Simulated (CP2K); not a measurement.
The system is TiS2.

```xyz
3
Lattice="3.4120 0.0000 0.0000 -1.7060 2.9549 0.0000 0.0000 0.0000 5.6950" Properties=species:S:1:pos:R:3 pbc="T T T"
Ti    0.0000    0.0000    0.0000
S     1.7060    0.9850    4.2713
S     0.0000    1.9699    1.4238
```

Program: CP2K 2026.2. Alike in all runs: task band structure; no spin polarisation; cell as given; k mesh 9 × 9 × 5.

Problem. Order these runs on this cell by their pressure, lowest first.
A. level PBEsol; potentials or basis POTENTIAL_UZH Ti GTH-PBE-q12, S GTH-PBE-q6; TZVP-MOLOPT-PBE-GTH basis; smearing fermi-dirac 0.05 eV; EPS_DEFAULT 1.0E-9; NGRIDS 4; points a segment of the path (NPOINTS) 8; bands added on the path 4; CUTOFF of the grids 450 Ry
B. level r2SCAN; potentials or basis POTENTIAL_UZH Ti GTH-SCAN-q12, S GTH-SCAN-q6; TZVP-MOLOPT-SCAN-GTH basis; smearing fermi-dirac 0.0259 eV; EPS_DEFAULT 1.0E-10; NGRIDS 5; points a segment of the path (NPOINTS) 6; bands added on the path 4; CUTOFF of the grids 675 Ry
C. level LDA; potentials or basis GTH_POTENTIALS Ti GTH-PADE-q12, S GTH-PADE-q6; TZVP-MOLOPT-PBE-GTH basis; smearing fermi-dirac 0.05 eV; EPS_DEFAULT 1.0E-9; NGRIDS 5; points a segment of the path (NPOINTS) 6; bands added on the path 6; CUTOFF of the grids 450 Ry

Solution. C (-6.1 GPa), A (-2.9 GPa), B (-0.2 GPa).

Caveats: the basis of atomic orbitals isn't converged, which shifts pressures, moduli and gaps; the potentials were made for another functional, which shifts forces and pressure (some runs).

Wall-clock times with 3 atoms in the input: PBEsol band structure, 32 s; LDA band structure, 36 s; r2SCAN band structure, 1.8 min. They ran on one thread of Arm Neoverse V2. Launch command: `OMP_NUM_THREADS=1 cp2k.psmp -i tis2_bands.inp -o tis2_bands.out`. The times give a sense of scale, and aren't a controlled comparison. The hosts were shared with other jobs, which can slow a run.
